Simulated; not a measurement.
GaAsO₄ (P3_121) from a database of computed structures at its r2SCAN geometry, run in a PAW code at 2 levels of theory. No magnetic order and no zero-point or thermal motion.

The PBE+SOC input:
```yaml
crystal:
  lattice:
    - [4.9982081663, 0.0, 0.0]
    - [-2.4991040832, 4.3285752454, 0.0]
    - [0.0, 0.0, 11.4383954028]
  atoms:
    - { symbol: Ga, position: [0.4510100913, 0.0, 0.3333333333] }
    - { symbol: Ga, position: [0.0, 0.4510100913, 0.6666666667] }
    - { symbol: Ga, position: [0.5489899087, 0.5489899087, 0.0] }
    - { symbol: As, position: [0.4491018276, 0.0, 0.8333333333] }
    - { symbol: As, position: [0.0, 0.4491018276, 0.1666666667] }
    - { symbol: As, position: [0.5508981724, 0.5508981724, 0.5] }
    - { symbol: O, position: [0.2956912954, 0.396975162, 0.1282933235] }
    - { symbol: O, position: [0.603024838, 0.8987161334, 0.4616266568] }
    - { symbol: O, position: [0.1012838666, 0.7043087046, 0.7949599901] }
    - { symbol: O, position: [0.8987161334, 0.603024838, 0.5383733432] }
    - { symbol: O, position: [0.7043087046, 0.1012838666, 0.2050400099] }
    - { symbol: O, position: [0.396975162, 0.2956912954, 0.8717066765] }
    - { symbol: O, position: [0.3975615277, 0.3175695228, 0.3831021228] }
    - { symbol: O, position: [0.6824304772, 0.0799920049, 0.7164354561] }
    - { symbol: O, position: [0.9200079951, 0.6024384723, 0.0497687894] }
    - { symbol: O, position: [0.0799920049, 0.6824304772, 0.2835645439] }
    - { symbol: O, position: [0.6024384723, 0.9200079951, 0.9502312106] }
    - { symbol: O, position: [0.3175695228, 0.3975615277, 0.6168978772] }
kpoints:
  mp_grid: { grid: [6, 6, 2] }
  band_path:
    path:
      - [0.0, 0.0, 0.0]
      - [0.5, 0.0, 0.0]
      - [0.3333333333, 0.3333333333, 0.0]
      - [0.0, 0.0, 0.5]
      - [0.5, 0.0, 0.5]
      - [0.3333333333, 0.3333333333, 0.5]
      - [0.0, 0.5, 0.0]
    npoints: 1
hamiltonian:
  xc: pbe
scf:
  occupations: { method: fixed }
  n_extra_bands: 16
magnetization:
  noncollinear: true
  spin_orbit: true
output:
  forces: true
  stress: true
  eigenvalues: true
```

Main results, then, where recorded, the levels near the gap in eV from the Fermi energy (columns number the bands from 0), one row a point of the path (Γ, M, K, A, L, H, M):
```
Crystal: 18 atoms, lattice volume = 247.471 Å³
Symmetry: 6 space group operations + 6 with time reversal
Magnetic group: BNS 152.34 (UNI 1264)
```
```
Basis set: ecut = 420 eV, 4857 PW (Γ)
k-points: 14 of 72 (time reversal used)
SCF converged after 10 iterations
Free energy (F): -32723.950072 eV
Fermi energy:    3.713156 eV
--- Forces (eV/Å), atoms counted from 1 ---
  atom   1  Ga      0.03538      0.00000      0.00000
  atom   2  Ga    -0.01769      0.03064      0.00000
  atom   3  Ga    -0.01769    -0.03064      0.00000
  atom   4  As      0.04953      0.00000      0.00000
  atom   5  As    -0.02476      0.04289      0.00000
  atom   6  As    -0.02476    -0.04289      0.00000
  atom   7  O       0.46451    -0.24098      0.10643
  atom   8  O     -0.02356      0.52276      0.10643
  atom   9  O     -0.44095    -0.28178      0.10643
  atom  10  O       0.46451      0.24098    -0.10643
  atom  11  O     -0.02356    -0.52276    -0.10643
  atom  12  O     -0.44095      0.28178    -0.10643
  atom  13  O     -0.29518    -0.15155    -0.43378
  atom  14  O       0.27884    -0.17986    -0.43378
  atom  15  O       0.01635      0.33141    -0.43378
  atom  16  O     -0.29518      0.15155      0.43378
  atom  17  O       0.27884      0.17986      0.43378
  atom  18  O       0.01635    -0.33141      0.43378
--- Stress (GPa, compression-positive) ---
        6.370292       0.000000       0.000000
        0.000000       6.370292       0.000000
        0.000000       0.000000       6.879677
  P = ⅓ Tr σ = 6.5401 GPa (65.401 kbar)
```

PBE+SOC gives an indirect gap of 3.52 eV, from M to Γ; the least direct gap is 3.58 eV at Γ.

Question: In the first input these blocks are replaced (the band path and keys that only write files left aside):
```yaml
hamiltonian:
  xc: hse06
scf:
  occupations: { method: fixed }
  n_extra_bands: 8
```
(magnetization left out)
What comes out?

Answer:
```
Basis set: ecut = 420 eV, 4857 PW (Γ)
k-points: 14 of 72 (time reversal used)
Exchange kernel: α = 0.2500, screened, ω = 0.2079 Å⁻¹, Wigner–Seitz truncation, v(0) = 1046.8264 eV·Å³, q-mesh 6×6×2
hybrid outer 1: dexx = +8.530e-2 eV, tail = 7.27e-4 eV
hybrid outer 2: dexx = +4.753e-6 eV, tail = 1.72e-7 eV, Δε = 2.36e-3 eV, ΔF = 1.20e-2 eV/Å
hybrid outer 3: dexx = +4.265e-9 eV, tail = 2.36e-9 eV, Δε = 9.77e-5 eV, ΔF = 1.14e-4 eV/Å
hybrid SCF converged: 3 outer / 14 inner (+3 warm-up)
Free energy (F): -32726.609307 eV
Fermi energy:    2.375095 eV
--- Forces (eV/Å), atoms counted from 1 ---
  atom   1  Ga    -0.00405      0.00000      0.00000
  atom   2  Ga      0.00202    -0.00351      0.00000
  atom   3  Ga      0.00202      0.00351      0.00000
  atom   4  As    -0.01781      0.00000      0.00000
  atom   5  As      0.00890    -0.01542      0.00000
  atom   6  As      0.00890      0.01542      0.00000
  atom   7  O     -0.24292      0.07095      0.01197
  atom   8  O       0.06001    -0.24585      0.01197
  atom   9  O       0.18291      0.17489      0.01197
  atom  10  O     -0.24292    -0.07095    -0.01197
  atom  11  O       0.06001      0.24585    -0.01197
  atom  12  O       0.18291    -0.17489    -0.01197
  atom  13  O       0.07374      0.13308      0.23200
  atom  14  O     -0.15212    -0.00268      0.23200
  atom  15  O       0.07838    -0.13040      0.23200
  atom  16  O       0.07374    -0.13308    -0.23200
  atom  17  O     -0.15212      0.00268    -0.23200
  atom  18  O       0.07838      0.13040    -0.23200
--- Stress (GPa, compression-positive) ---
       -0.004857       0.000000       0.000000
        0.000000      -0.004857       0.000000
        0.000000       0.000000      -0.266066
  P = ⅓ Tr σ = -0.0919 GPa (-0.919 kbar)
```
```tsv
band_73	band_74	band_75	band_76	band_77	band_78	band_79	band_80
-0.392	-0.392	-0.152	-0.083	-0.083	5.405	7.378	7.378
-0.274	-0.195	-0.193	-0.029	0.000	7.504	7.774	8.385
-0.227	-0.227	-0.112	-0.112	-0.021	7.802	8.061	8.061
-0.423	-0.178	-0.151	-0.137	-0.137	6.047	6.047	8.406
-0.301	-0.291	-0.163	-0.053	-0.022	7.613	7.660	8.359
-0.221	-0.221	-0.118	-0.118	-0.108	7.798	7.798	8.505
-0.274	-0.195	-0.193	-0.029	0.000	7.504	7.774	8.385
```
The HSE06 gap is indirect, 5.41 eV (M to Γ), below the direct gap of 5.49 eV at Γ. The mean stress, -0.1 GPa, is small, and the program warns that its thresholds are loose for a hybrid's stress.

Totals of different functionals, or with and without spin-orbit coupling, can't be compared.

Only the levels marked +SOC include spin-orbit coupling.

The meshes of the hybrids are coarse, so their gaps aren't converged to the digits shown.

Cost: 5 timed runs behind this (inputs of 18 atoms) needed 9.8 s to 3.5 min of wall time each (median 20 s), on one NVIDIA H100 GPU, with 2 threads of AMD EPYC 7R13 (Zen 3). Of these: PBE band structure, 9.8 s; r2SCAN relaxation, 20 s; PBE relaxation, 24 s; HSE06 single point, 3.5 min. This isn't a like-for-like benchmark. The hosts were shared, so the times are rough. The program was a development build.
